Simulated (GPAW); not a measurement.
Crystal: Pb.

```
Pb
1.0
     3.48000    0.00000    0.00000
    -1.74000    3.01377    0.00000
     0.00000    0.00000    5.59000
Pb
2
Direct
  0.66667 0.33333 0.75000
  0.33333 0.66667 0.25000
```

This isn't the form of Pb at room conditions, which is fcc.

| Item | Value |
| --- | --- |
| Program | GPAW 26.7.0 |
| Task | relaxation of cell and atoms |
| Functional | PBEsol |
| Dispersion | D3(BJ)+ATM |
| Potentials or basis | PAW data sets generated in the run's folder for this functional |
| Cutoff | 600 eV |
| Basis | pw |
| k mesh | 7 × 7 × 4 |
| Occupations | fermi-dirac, width 0.05 eV |
| Spin | no spin polarisation |

At the start: pressure -1.9 GPa; volume 29.31 Å³/atom.

Problem. How do energy, volume and symmetry change on relaxing?

Solution. Over 7 steps the energy falls by 7.7 meV/atom and the volume is 28.27 Å³/atom (-3.5 %); space group P6_3/mmc (No. 194, to 0.05 Å).

Step by step:
```csv
step,energy change (eV),largest force (eV/Å),pressure (GPa),volume (Å³)
1,0.0000,0.0001,-1.90,58.63
2,-0.0052,0.0000,-1.54,58.19
3,-0.0149,0.0000,0.17,56.36
4,-0.0150,0.0000,0.05,56.47
5,-0.0152,0.0000,-0.03,56.55
6,-0.0154,0.0000,-0.06,56.58
7,-0.0154,0.0000,-0.03,56.55
```

Final structure:
```xyz
2
Lattice="3.4528 0.0000 0.0000 -1.7264 2.9902 0.0000 0.0000 0.0000 5.4770" Properties=species:S:1:pos:R:3 pbc="T T T"
Pb    1.7264    0.9967    4.1077
Pb    0.0000    1.9935    1.3692
```

Caveat: the real-space grid changes only in steps as the cell moves; pairwise dispersion overbinds metals, which lowers pressure and volume.

Time and hardware: the GPAW run behind this (2 atoms in its input) took 89 s (wall time) on one thread of Arm Neoverse V2. The host was shared with other jobs, which can slow a run.
